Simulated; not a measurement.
# HgSe: the effect of target pressure

The system is HgSe.

```
Hg Se
1.0
     0.00000    3.03900    3.03900
     3.03900    0.00000    3.03900
     3.03900    3.03900    0.00000
Hg Se
1 1
Cartesian
  0.0000 0.0000 0.0000
  4.5585 4.5585 4.5585
```

Alike in all runs:

| Property | Result |
| --- | --- |
| Program | unnamed code |
| Task | relaxation of cell and atoms |
| Functional | LDA |
| Potentials or basis | all-electron LAPW, scalar-relativistic |
| Basis error allowed | 0.001 eV/atom |
| k mesh | 8 × 8 × 8 |
| Occupations | fermi-dirac, width 0.05 eV |
| Spin | no spin polarisation |

Each run relaxes the cell or the atoms first.

```csv
target pressure,relaxed volume (Å³/atom)
0 GPa,27.87
5 GPa,25.93
10 GPa,?
20 GPa,22.67
30 GPa,21.34
```

Task: What does the run with target pressure 10 GPa give?

Result: Relaxed volume 24.57 Å³/atom.

Worked out: In Murnaghan's law V^(-B') rises as a straight line in P. The other rows fit best with B' = 4.4, V0 = 27.87 Å³/atom and B0 = 59 GPa, which gives 24.56 Å³/atom at 10 GPa, against the run's 24.57.

Caveats: the volume moved by over 15 % (some runs).

Time and hardware: 5 timed runs behind this (LDA cell relaxation; inputs of 2 atoms) took 47 to 93 s of wall time each (median 80 s), on one thread of Arm Neoverse V1. The hosts were shared, so the times are rough. The program was a development build.
